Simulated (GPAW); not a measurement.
# Hf (Fm-3m) in GPAW: further runs

The runs below take Hf through relaxation of cell and atoms, with PBEsol.

Everything below comes from runs of GPAW 26.7.0. Logs are shortened: lines on timing, memory, paths and dates and some standing lists are left out, and cuts for length are marked. The log counts tension as positive stress, the text compression.

**1. The crystal as given**

The structure is cubic, space group Fm-3m (No. 225). Conventional cell: a = 4.440 Å, b = 4.440 Å, c = 4.440 Å, α = 90.00°, β = 90.00°, γ = 90.00°. Hf (site symmetry m-3m) is surrounded by 12 Hf at 3.14 Å.

This isn't the form of Hf at room conditions, which is hcp.

**2. Relaxation of cell and atoms, PBEsol, target pressure 5 GPa, at which the enthalpy is minimised**

Input file run.py:

```python
from ase import Atoms
from ase.filters import FrechetCellFilter
from ase.io import write
from ase.optimize import BFGS
from ase.units import GPa
from gpaw import GPAW, PW, setup_paths

setup_paths.insert(0, '.')

atoms = Atoms(['Hf'],
              cell=[[0.0, 2.22, 2.22],
                    [2.22, 0.0, 2.22],
                    [2.22, 2.22, 0.0]],
              scaled_positions=[[0.0, 0.0, 0.0]],
              pbc=True)

calc = GPAW(mode=PW(600),
            xc='PBEsol',
            kpts={'size': (10, 10, 10), 'gamma': True},
            occupations={'name': 'fermi-dirac', 'width': 0.05},
            nbands=14,
            convergence={'density': 1e-05, 'forces': 0.0001},
            maxiter=150,
            txt='gpaw.txt')
atoms.calc = calc
opt = BFGS(FrechetCellFilter(atoms, scalar_pressure=5 * GPa), trajectory='relax.traj', logfile='-')
done = opt.run(fmax=0.02, steps=60)
calc.write('gs.gpw')
write('result.traj', atoms)
print('Converged:', done)
print('Cell:', atoms.cell.cellpar().round(4))
print('Volume:', round(atoms.get_volume(), 4))
print(atoms.get_scaled_positions().round(5))
```

Potentials or basis: PAW data sets generated in the run's folder for this functional, pw.

Launch:

```console
> gpaw-setup -f PBEsol Hf
> OMP_NUM_THREADS=1 python run.py
```

gpaw.txt:

```text
__  _  _
 | _ |_)|_||  |
 |__||  | ||/\| - 26.7.0

Input parameters:
  mode=PW(ecut=600.0),
  convergence={'density': 1e-05, 'forces': 0.0001},
  kpts=MonkhorstPack(size=(10, 10, 10), gamma=True),
  maxiter=150,
  nbands=14,
  occupations=Occupations(name='fermi-dirac', width=0.05),
  xc=XC(name='PBEsol')

Diagonalizing LCAO Hamiltonian
Converting LCAO to pw mode

       Hf

Atoms  # Å, Bohr magnetons
|   | symbol |        x |        y |        z |    initial magnetic moments |
|---|--------|----------|----------|----------|-----------------------------|
| 0 |     Hf | 0.000000 | 0.000000 | 0.000000 | ( 0.0000,  0.0000,  0.0000) |

Unit cell  # Å
| periodic |        x |        y |        z |  lengths |    angles |
|----------|----------|----------|----------|----------|-----------|
|      yes | 0.000000 | 2.220000 | 2.220000 | 3.139554 | 60.000000 |
|      yes | 2.220000 | 0.000000 | 2.220000 | 3.139554 | 60.000000 |
|      yes | 2.220000 | 2.220000 | 0.000000 | 3.139554 | 60.000000 |

Number of symmetries: 48
Symmetry operations  # r_c * U_cc + t_c -> r_c
|    | kind |            matrix            |
|----|------|------------------------------|
|  0 |  σ   |  1, 0, 0,  1, 0,-1,  1,-1, 0 |
|  1 |  C2  |  1, 0, 0,  1,-1, 0,  1, 0,-1 |
|  2 |  E   |  1, 0, 0,  0, 1, 0,  0, 0, 1 |
|  3 |  σ   |  1, 0, 0,  0, 0, 1,  0, 1, 0 |
|  4 |  C4  |  1, 0,-1,  1, 0, 0,  1,-1, 0 |
|  5 |  S6  |  1, 0,-1,  1,-1, 0,  1, 0, 0 |
|  6 |  σ   |  1, 0,-1,  0, 1,-1,  0, 0,-1 |
|  7 |  C3  |  1, 0,-1,  0, 0,-1,  0, 1,-1 |
|  8 |  S6  |  1,-1, 0,  1, 0, 0,  1, 0,-1 |
|  9 |  C4  |  1,-1, 0,  1, 0,-1,  1, 0, 0 |
| 10 |  C3  |  1,-1, 0,  0,-1, 1,  0,-1, 0 |
| 11 |  σ   |  1,-1, 0,  0,-1, 0,  0,-1, 1 |
| 12 |  σ   |  0, 1, 0,  1, 0, 0,  0, 0, 1 |
| 13 |  C4  |  0, 1, 0,  0, 1,-1, -1, 1, 0 |
[... 144 lines left out ...]
SCF iterations
|iter     | |      energy | eigst |  dens |force |
|---------|-|-------------|-------|-------|------|
|iter:   1| |   -8.102032 | -0.25 |       |      |
|iter:   2| |   -8.085675 | -3.05 | -1.32 |      |
|iter:   3| |   -8.005814 | -2.03 | -1.35 |      |
|iter:   4| |   -8.009440 | -3.39 | -1.97 |      |
|iter:   5| |   -8.010341c| -4.73 | -2.39 |      |
|iter:   6| |   -8.010346c| -6.87 | -3.73 |      |
|iter:   7| |   -8.010347c| -7.98c| -4.18 |      |
|iter:   8| |   -8.010347c| -9.54c| -5.55c|      |
|iter:   9| |   -8.010347c|-10.23c| -6.03c|-24.19c|

Converged in 9 steps
Energy contributions relative to reference atoms: (reference = -409762.375317)

Energy contributions:
  Kinetic:           6.107693
  Coulomb:          -5.612537
  Zero:             -0.498581
  External:          0.000000
  Xc:               -8.001371
  Entropy:          -0.011102
  Spinorbit:         0.000000
  ----------------------------
  Free energy:      -8.015898
  Extrapolated:     -8.010347
[... 25 lines left out ...]
Stress tensor  # eV/Ang^3
|         x |         y |         z |
|-----------|-----------|-----------|
|  0.007575 | -0.000000 | -0.000000 |
| -0.000000 |  0.007575 |  0.000000 |
| -0.000000 |  0.000000 |  0.007575 |

Forces  # eV/Ang
|       x |       y |       z |
|---------|---------|---------|
| 0.00000 | 0.00000 | 0.00000 |  # Hf   0

Interpolating wave functions to new cell

       Hf

Atoms  # Å, Bohr magnetons
|   | symbol |        x |        y |        z |    initial magnetic moments |
|---|--------|----------|----------|----------|-----------------------------|
| 0 |     Hf | 0.000000 | 0.000000 | 0.000000 | ( 0.0000,  0.0000,  0.0000) |

Unit cell  # Å
| periodic |        x |         y |         z |  lengths |    angles |
|----------|----------|-----------|-----------|----------|-----------|
|      yes | 0.000000 |  2.193248 |  2.193248 | 3.101721 | 60.000000 |
|      yes | 2.193248 | -0.000000 |  2.193248 | 3.101721 | 60.000000 |
|      yes | 2.193248 |  2.193248 | -0.000000 | 3.101721 | 60.000000 |

Number of symmetries: 48
Symmetry operations  # r_c * U_cc + t_c -> r_c
|    | kind |            matrix            |
|----|------|------------------------------|
|  0 |  σ   |  1, 0, 0,  1, 0,-1,  1,-1, 0 |
|  1 |  C2  |  1, 0, 0,  1,-1, 0,  1, 0,-1 |
|  2 |  E   |  1, 0, 0,  0, 1, 0,  0, 0, 1 |
|  3 |  σ   |  1, 0, 0,  0, 0, 1,  0, 1, 0 |
|  4 |  C4  |  1, 0,-1,  1, 0, 0,  1,-1, 0 |
|  5 |  S6  |  1, 0,-1,  1,-1, 0,  1, 0, 0 |
|  6 |  σ   |  1, 0,-1,  0, 1,-1,  0, 0,-1 |
|  7 |  C3  |  1, 0,-1,  0, 0,-1,  0, 1,-1 |
|  8 |  S6  |  1,-1, 0,  1, 0, 0,  1, 0,-1 |
|  9 |  C4  |  1,-1, 0,  1, 0,-1,  1, 0, 0 |
| 10 |  C3  |  1,-1, 0,  0,-1, 1,  0,-1, 0 |
| 11 |  σ   |  1,-1, 0,  0,-1, 0,  0,-1, 1 |
| 12 |  σ   |  0, 1, 0,  1, 0, 0,  0, 0, 1 |
| 13 |  C4  |  0, 1, 0,  0, 1,-1, -1, 1, 0 |
[... 144 lines left out ...]
SCF iterations
|iter     | |      energy | eigst |  dens |force |
|---------|-|-------------|-------|-------|------|
|iter:   1| |   -8.032908 | -0.79 |       |      |
|iter:   2| |   -8.028137 | -3.84 | -1.77 |      |
|iter:   3| |   -8.005411 | -2.75 | -1.81 |      |
|iter:   4| |   -8.006270 | -4.30 | -2.67 |      |
|iter:   5| |   -8.006689c| -5.49 | -2.98 |      |
|iter:   6| |   -8.006691c| -7.67c| -4.23 |      |
|iter:   7| |   -8.006691c| -7.66c| -4.66 |      |
|iter:   8| |   -8.006691c| -9.07c| -5.62c|      |
|iter:   9| |   -8.006691c| -9.84c| -6.09c|-25.10c|

Converged in 9 steps
Energy contributions relative to reference atoms: (reference = -409762.375317)

Energy contributions:
  Kinetic:           8.876256
  Coulomb:          -7.806936
  Zero:             -0.499664
  External:          0.000000
  Xc:               -8.571168
  Entropy:          -0.010360
  Spinorbit:         0.000000
  ----------------------------
  Free energy:      -8.011871
  Extrapolated:     -8.006691
[... 25 lines left out ...]
Stress tensor  # eV/Ang^3
|         x |         y |         z |
|-----------|-----------|-----------|
| -0.018638 | -0.000000 | -0.000000 |
| -0.000000 | -0.018638 |  0.000000 |
| -0.000000 |  0.000000 | -0.018638 |

Forces  # eV/Ang
|       x |        y |        z |
|---------|----------|----------|
| 0.00000 | -0.00000 | -0.00000 |  # Hf   0

Interpolating wave functions to new cell

       Hf

Atoms  # Å, Bohr magnetons
|   | symbol |        x |        y |        z |    initial magnetic moments |
|---|--------|----------|----------|----------|-----------------------------|
| 0 |     Hf | 0.000000 | 0.000000 | 0.000000 | ( 0.0000,  0.0000,  0.0000) |

Unit cell  # Å
| periodic |        x |         y |         z |  lengths |    angles |
|----------|----------|-----------|-----------|----------|-----------|
|      yes | 0.000000 |  2.181194 |  2.181194 | 3.084674 | 60.000000 |
|      yes | 2.181194 | -0.000000 |  2.181194 | 3.084674 | 60.000000 |
|      yes | 2.181194 |  2.181194 | -0.000000 | 3.084674 | 60.000000 |

Number of symmetries: 48
Symmetry operations  # r_c * U_cc + t_c -> r_c
|    | kind |            matrix            |
|----|------|------------------------------|
|  0 |  σ   |  1, 0, 0,  1, 0,-1,  1,-1, 0 |
|  1 |  C2  |  1, 0, 0,  1,-1, 0,  1, 0,-1 |
|  2 |  E   |  1, 0, 0,  0, 1, 0,  0, 0, 1 |
|  3 |  σ   |  1, 0, 0,  0, 0, 1,  0, 1, 0 |
|  4 |  C4  |  1, 0,-1,  1, 0, 0,  1,-1, 0 |
|  5 |  S6  |  1, 0,-1,  1,-1, 0,  1, 0, 0 |
|  6 |  σ   |  1, 0,-1,  0, 1,-1,  0, 0,-1 |
|  7 |  C3  |  1, 0,-1,  0, 0,-1,  0, 1,-1 |
|  8 |  S6  |  1,-1, 0,  1, 0, 0,  1, 0,-1 |
|  9 |  C4  |  1,-1, 0,  1, 0,-1,  1, 0, 0 |
| 10 |  C3  |  1,-1, 0,  0,-1, 1,  0,-1, 0 |
| 11 |  σ   |  1,-1, 0,  0,-1, 0,  0,-1, 1 |
| 12 |  σ   |  0, 1, 0,  1, 0, 0,  0, 0, 1 |
| 13 |  C4  |  0, 1, 0,  0, 1,-1, -1, 1, 0 |
[... 144 lines left out ...]
SCF iterations
|iter     | |      energy | eigst |  dens |force |
|---------|-|-------------|-------|-------|------|
|iter:   1| |   -8.003387 | -1.47 |       |      |
|iter:   2| |   -8.002416 | -4.54 | -2.12 |      |
|iter:   3| |   -7.997779c| -3.45 | -2.15 |      |
|iter:   4| |   -7.997956c| -4.99 | -3.02 |      |
|iter:   5| |   -7.998042c| -6.18 | -3.33 |      |
|iter:   6| |   -7.998042c| -7.66c| -4.59 |      |
|iter:   7| |   -7.998042c| -8.18c| -5.01c|      |
|iter:   8| |   -7.998042c| -9.35c| -6.02c|-25.67c|

Converged in 8 steps
Energy contributions relative to reference atoms: (reference = -409762.375317)

Energy contributions:
  Kinetic:          10.189524
  Coulomb:          -8.846672
  Zero:             -0.500027
  External:          0.000000
  Xc:               -8.835739
  Entropy:          -0.010258
  Spinorbit:         0.000000
  ----------------------------
  Free energy:      -8.003171
  Extrapolated:     -7.998042
[... 25 lines left out ...]
Stress tensor  # eV/Ang^3
|         x |         y |         z |
|-----------|-----------|-----------|
| -0.031790 | -0.000000 | -0.000000 |
| -0.000000 | -0.031790 |  0.000000 |
| -0.000000 |  0.000000 | -0.031790 |

Forces  # eV/Ang
|        x |        y |       z |
|----------|----------|---------|
| -0.00000 | -0.00000 | 0.00000 |  # Hf   0

# Writing to gs.gpw (mode='')
```

Wall time 61 s (1 thread of Intel Xeon Platinum 8175M at 2.50GHz (Skylake/Cascade Lake), shared host); peak memory 0.15 GiB.

What came out:

* Free energy: -8.0032 eV
* Relaxed volume: 20.75 Å³/atom
* Relaxed cell: a = 3.085 Å, b = 3.085 Å, c = 3.085 Å, α = 60.00°, β = 60.00°, γ = 60.00°
* Space group after relaxing (to 0.05 Å): Fm-3m (No. 225)
* Energy change on relaxing (the enthalpy is what falls): +12.3 meV/atom
* Ionic steps: 3
* Pressure after relaxing: 5.1 GPa
* Band gap on the k mesh: none (metal or under the smearing width)

The path:
| step | energy change (eV) | largest force (eV/Å) | pressure (GPa) | volume (Å³) |
| --- | --- | --- | --- | --- |
| 1 | 0.0000 | 0.0000 | -1.21 | 21.88 |
| 2 | 0.0037 | 0.0000 | 2.99 | 21.10 |
| 3 | 0.0123 | 0.0000 | 5.09 | 20.75 |

Final structure:
```cif
data_structure
_symmetry_space_group_name_H-M 'P 1'
_symmetry_Int_Tables_number 1
_cell_length_a 3.0847
_cell_length_b 3.0847
_cell_length_c 3.0847
_cell_angle_alpha 60.000
_cell_angle_beta 60.000
_cell_angle_gamma 60.000
_cell_volume 20.75
loop_
_atom_site_label
_atom_site_type_symbol
_atom_site_fract_x
_atom_site_fract_y
_atom_site_fract_z
_atom_site_occupancy
Hf1 Hf 0.00000 0.00000 0.00000 1
```

Levels at points of the mesh, in eV from the Fermi level:
| k point | band 3 | band 4 | band 5 | band 6 | band 7 | band 8 | band 9 | band 10 |
| --- | --- | --- | --- | --- | --- | --- | --- | --- |
| (0.00, 0.00, 0.00) | -29.74 | -29.74 | -7.43 | 1.41 | 1.41 | 1.41 | 4.46 | 4.46 |
| (0.50, 0.50, 0.00) | -30.11 | -30.11 | -3.58 | -2.41 | 2.94 | 6.81 | 7.52 | 7.52 |
| (0.50, 0.50, 0.50) | -29.88 | -29.88 | -3.85 | 0.84 | 1.15 | 1.15 | 6.81 | 6.81 |

Caveat: the real-space grid changes only in steps as the cell moves.

**3. Relaxation of cell and atoms, PBEsol, target pressure 10 GPa, at which the enthalpy is minimised**

run.py, as its differences from that of step 2:

```diff
@@ -25,3 +25,3 @@
 atoms.calc = calc
-opt = BFGS(FrechetCellFilter(atoms, scalar_pressure=5 * GPa), trajectory='relax.traj', logfile='-')
+opt = BFGS(FrechetCellFilter(atoms, scalar_pressure=10 * GPa), trajectory='relax.traj', logfile='-')
 done = opt.run(fmax=0.02, steps=60)
```

Potentials or basis: PAW data sets generated in the run's folder for this functional, pw.

Launch:

```console
> gpaw-setup -f PBEsol Hf
> OMP_NUM_THREADS=1 python run.py
```

Wall time 76 s (1 thread of Intel Xeon Platinum 8175M at 2.50GHz (Skylake/Cascade Lake), shared host); peak memory 0.17 GiB.

It converged, with:

| Item | Value |
| --- | --- |
| Free energy | -7.9696 eV |
| Relaxed volume | 20.04 Å³/atom |
| Relaxed cell | a = 3.049 Å, b = 3.049 Å, c = 3.049 Å, α = 60.00°, β = 60.00°, γ = 60.00° |
| Space group after relaxing (to 0.05 Å) | Fm-3m (No. 225) |
| Energy change on relaxing (the enthalpy is what falls) | +46.1 meV/atom |
| Ionic steps | 4 |
| Pressure after relaxing | 10.0 GPa |
| Band gap on the k mesh | none (metal or under the smearing width) |

Step by step:
```
step  energy change (eV)  largest force (eV/Å)  pressure (GPa)  volume (Å³)
   1              0.0000                0.0000           -1.21        21.88
   2              0.0221                0.0000            6.80        20.49
   3              0.0478                0.0000           10.20        20.01
   4              0.0461                0.0000           10.00        20.04
```

Final structure:
```cif
data_structure
_symmetry_space_group_name_H-M 'P 1'
_symmetry_Int_Tables_number 1
_cell_length_a 3.0486
_cell_length_b 3.0486
_cell_length_c 3.0486
_cell_angle_alpha 60.000
_cell_angle_beta 60.000
_cell_angle_gamma 60.000
_cell_volume 20.04
loop_
_atom_site_label
_atom_site_type_symbol
_atom_site_fract_x
_atom_site_fract_y
_atom_site_fract_z
_atom_site_occupancy
Hf1 Hf 0.00000 0.00000 0.00000 1
```

Levels at points of the mesh, in eV from the Fermi level:
| k point | band 4 | band 5 | band 6 | band 7 | band 8 | band 9 |
| --- | --- | --- | --- | --- | --- | --- |
| (0.00, 0.00, 0.00) | -29.61 | -7.54 | 1.42 | 1.42 | 1.42 | 4.60 |
| (0.50, 0.50, 0.00) | -30.03 | -3.75 | -2.55 | 3.17 | 7.08 | 7.82 |
| (0.50, 0.50, 0.50) | -29.76 | -3.95 | 1.00 | 1.15 | 1.15 | 7.07 |

Caveat: the real-space grid changes only in steps as the cell moves. Spin-orbit coupling is left out, which matters for the levels of Hf.

(Continued in part 2 of 2.)
